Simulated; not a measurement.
## IrO2: how the free axis answers a strain

IrO2, P4_2/mnm, a = 4.529 Å, c = 3.180 Å. The program: PBE, PAW, 420 eV, Γ-centred 8×8×12 mesh on 6 atoms, Gaussian smearing 0.10 eV; no spin polarisation. Series: uniaxial strain along a, with b, c and atoms relaxed; x is the strain in per cent. y is the change of c in per cent of 3.180 Å.

| x (%) | y (%) |
| --- | --- |
| -6.0 | ? |
| -4.0 | 0.31 |
| -2.0 | 0.16 |
| 0.0 | 0.00 |
| 2.0 | -0.16 |
| 4.0 | -0.31 |
| 6.0 | -0.47 |

Q: Fit y = c1 x + c2 x² to the other rows, say what c1 measures, and predict the missing y.

A: Least squares on the rows shown. y = −0.07807 x − 3.091×10⁻⁵ x². So −c1 = 0.078 is Poisson's ratio for this pair of axes. Along b the same runs (not shown) give 0.74. At x = -6.0 the fit asked for gives 0.47 %. The run gave 0.47 %, the same to the digits shown.

Spin–orbit coupling is left out, which can shift energies with elements as heavy as these.

Time and hardware: 7 of the runs behind this (inputs of 6 atoms) took 10 s to 2.9 min of wall time each (median 2 min), on one thread of Arm Neoverse V2 (where recorded). Some hosts were shared, and the program was a development build.
